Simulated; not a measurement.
# Notes on CaIrO3

```
Ca Ir O
1.0
     3.16193    0.00000    0.00000
     1.58096   -4.98192    0.00000
     0.00000    0.00000   -7.35835
Ca Ir O
2 2 6
Direct
  0.25035 0.49930 0.75000
  0.74965 0.50070 0.25000
  0.00000 0.00000 0.00000
  0.00000 0.00000 0.50000
  0.92505 0.14990 0.75000
  0.07495 0.85010 0.25000
  0.62719 0.74562 0.94964
  0.37281 0.25438 0.44964
  0.37281 0.25438 0.05036
  0.62719 0.74562 0.55036
```

Single point with PBE, no spin polarisation. Cutoff 420 eV, PAW datasets, 9×9×4 Γ-centred k mesh, fermi-dirac filling (width 0.0896 eV).

Problem. How is the charge shared?

Solution. Bader charges in e: Ca +1.56, Ir +1.58, O -1.06 to -1.02. In the mean Ir gives up most and O takes most.

Problem. Describe some of the short contacts.

Solution. Ir–O at 1.99 Å: least valence density 0.89 e/Å³ and ELF 0.25 there. Ca–O at 2.35 Å: least valence density 0.27 e/Å³ and ELF 0.09 there. These are pseudo-fields; inside the PAW spheres they differ from the all-electron ones.

Problem. Is it stable against the elements?

Solution. -1.67 eV an atom against the elements' usual phases (free molecules for gases, crystals otherwise, with no correction for O₂ or N₂), so it is bound against them; other compounds may still compete. Relaxing would lower it.

Problem. Is there a gap?

Solution. It is a metal, with about 6.9 states/eV a cell as the mean within 0.25 eV of the Fermi level, mostly Ir d (55 %) and O p (41 %).

Origin: a database entry at a rescaled volume. Caveats: many states at the Fermi level without spin polarisation, so a magnetic state may lie lower; correlation that this level lacks may open a gap in such a compound.

Run time: the run behind this (10 atoms in its input) took 1.8 min of wall time on one thread (processor not recorded). The program was a development build.
